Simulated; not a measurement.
Input file:

```yaml
crystal:
  lattice:
    - [0.0, 3.37115696, 3.37115696]
    - [3.37115696, 0.0, 3.37115696]
    - [3.37115696, 3.37115696, 0.0]
  atoms:
    - { symbol: In, position: [0.25, 0.25, 0.25] }
    - { symbol: In, position: [0.75, 0.75, 0.75] }
    - { symbol: Au, position: [0.0, 0.0, 0.0] }
basis:
  ecutwfc: 420
kpoints:
  mp_grid: { grid: [12, 12, 12] }
hamiltonian:
  xc: pbe
scf:
  occupations: { method: gaussian, width: 0.1 }
output:
  forces: true
  stress: true
  eigenvalues: true
```

Run as
```bash
dft run input.yaml --threads 1 --pin off --max-ram 1331MiB --backend cpu --events-out ev --progress --plain --runs-dir out
```

Level of theory: DFT PBE, scalar-relativistic, plane waves, PAW.

Abridged output:

```
Pseudopotentials: kind: paw
Pseudopotential: In, paw, valence charge 13, recommended cutoff 420 eV (normal)
Pseudopotential: Au, paw, valence charge 19, recommended cutoff 420 eV (normal)
Functional definition: PBE
Crystal: 3 atoms, lattice volume = 76.624 Å³
Basis set: ecut = 420 eV, 1459 PW (Γ), exchange–correlation on 64×64×64 points (8 copies of the dense FFT grid, shifted against one another)
Bands: 27, of which v1, the nominal top of the filled ones, is band 23 counted from 1 (22 counted from 0)
Symmetry: 48 space group operations
Space group: Fm-3m (ITA 225), of the structure as read, at distance tolerance 4.2e-5 Å
k-points: 72 of 1728
Initial density: superposition of atomic densities (neutral atoms: chi_scale 0, normalization atom), corrected by the library's trained network
Initial wavefunctions: pseudopotential atomic-orbital guess
Functional: x = pbe(κ = 0.804, μ = 0.21951497), c = pbe(β = 0.06672455)
SCF iter   1: F=—  HF=-24345.743913 eV  |F-HF|=—  |Δ(HF+E_count)|=         —  Δρ=1.56e-3  dr2=1.69e-3  ethr=1.77e-3  ⟨swp⟩=5.9  Hψ=7865  notcnv=0
SCF iter   2: F=—  HF=-24345.744488 eV  |F-HF|=—  |Δ(HF+E_count)|=   5.74e-4  Δρ=8.44e-4  dr2=3.74e-4  ethr=3.75e-6  ⟨swp⟩=2.5  Hψ=4014  notcnv=0
SCF iter   3: F=—  HF=-24345.744652 eV  |F-HF|=—  |Δ(HF+E_count)|=   1.64e-4  Δρ=2.83e-4  dr2=5.58e-5  ethr=8.30e-7  ⟨swp⟩=2.2  Hψ=2531  notcnv=0
SCF iter   4: F=—  HF=-24345.744697 eV  |F-HF|=—  |Δ(HF+E_count)|=   4.50e-5  Δρ=7.44e-5  dr2=9.29e-6  ethr=1.24e-7  ⟨swp⟩=2.1  Hψ=2471  notcnv=0
SCF iter   5: F=—  HF=-24345.744707 eV  |F-HF|=—  |Δ(HF+E_count)|=   1.02e-5  Δρ=4.34e-5  dr2=2.36e-6  ethr=2.06e-8  ⟨swp⟩=2.0  Hψ=2507  notcnv=0
SCF iter   6: F=—  HF=-24345.744708 eV  |F-HF|=—  |Δ(HF+E_count)|=   1.22e-6  Δρ=1.80e-5  dr2=5.54e-7  ethr=5.26e-9  ⟨swp⟩=3.0  Hψ=3475  notcnv=0
SCF iter   7: F=-24345.744709 eV  HF=-24345.744709 eV  |F-HF|=2.56e-8  |Δ(HF+E_count)|=   5.98e-7  Δρ=7.02e-6  dr2=4.67e-8  ethr=2.22e-10  ⟨swp⟩=4.7  Hψ=8859  notcnv=0
SCF 1 converged in 7 iterations: F = -24345.744709 eV  dr2 = 4.67e-8
SCF converged after 7 iterations
Free energy (F): -24345.744709 eV
Harris-Foulkes:  -24345.744709 eV  (|F-HF|=2.56e-8)
Internal energy: -24345.740192 eV  (E = F + TS)
E sigma→0 (E₀):  -24345.742450 eV
Entropy (-TS):   -0.004517 eV (-1.506 meV/atom)
Fermi energy:    11.214582 eV
--- Per-component energies (eV) ---
  E_band       = -417.216317
  E_kinetic    = 1087.238428
  E_local      = -4936.265474  (includes V_loc(G=0)·N_el)
  E_nonlocal   = 804.995685
  E_hartree    = 2032.183268
  E_xc         = -659.163599
  E_vxc        = -474.326856  (∫ρ·V_xc dr)
  E_paw        = -18013.044700  (= ΣΔE_a)
  E_vpaw       = -963.241917  (= ΣTr[D̂ρ^β])
  E_aug_tail   = 0.001501  (compensation charges beyond the density's cutoff)
  E_ewald      = -4661.685300
  E_smearing   = -0.004517  (= −TS)
--- Forces (eV/Å), atoms counted from 1 ---
  atom   1  In     0.00000000     0.00000000     0.00000000
  atom   2  In     0.00000000     0.00000000     0.00000000
  atom   3  Au     0.00000000     0.00000000     0.00000000
--- Stress (GPa, compression-positive) ---
       -1.063126       0.000000       0.000000
        0.000000      -1.063126       0.000000
        0.000000       0.000000      -1.063126
  P = ⅓ Tr σ = -1.0631 GPa (-10.631 kbar)
--- Band table (eV; the first three rows and the last of 72) ---
  k-point 0: bands = ["-94.8525", "-46.2690", "-46.2690", "-46.2690", "-3.5219", "-3.5219", "-3.4073", "-3.4073", "-3.4073", "-3.2044", "-3.2044", "-3.2044", "-3.0586", "-3.0586", "1.9904", "6.0782", "6.0782", "6.0782", "6.7912", "6.7912", "10.9544", "14.0243", "14.0243", "14.0243", "14.7402", "14.7402", "14.7402"]
  k-point 1: bands = ["-94.8525", "-46.2690", "-46.2690", "-46.2690", "-3.5142", "-3.5142", "-3.4068", "-3.4036", "-3.4036", "-3.2075", "-3.2075", "-3.2059", "-3.0670", "-3.0670", "2.0663", "6.0226", "6.0973", "6.0973", "6.7843", "6.7843", "10.8675", "13.0303", "13.7046", "13.7046", "14.5318", "14.9882", "14.9882"]
  k-point 2: bands = ["-94.8525", "-46.2690", "-46.2690", "-46.2690", "-3.4917", "-3.4917", "-3.4038", "-3.3928", "-3.3928", "-3.2166", "-3.2166", "-3.2121", "-3.0913", "-3.0913", "2.2913", "5.8777", "6.1481", "6.1481", "6.7684", "6.7684", "10.3075", "12.2329", "13.2129", "13.2129", "14.6118", "15.1359", "15.1359"]
  k-point 71: bands = ["-94.8525", "-46.2691", "-46.2691", "-46.2690", "-3.4154", "-3.4154", "-3.3984", "-3.3576", "-3.2933", "-3.2933", "-3.2588", "-3.2265", "-3.1781", "-3.1781", "5.2241", "5.2241", "6.1947", "6.3387", "6.6467", "6.9867", "7.5377", "7.5377", "9.3585", "14.4374", "14.4374", "15.8663", "16.8378"]
```

The run converged.

Spin–orbit coupling is left out, which can shift energies with elements as heavy as these.

The PBE single point behind this (3 atoms in its input) took 14 s (wall time) on one thread (processor not recorded). The program was a development build.
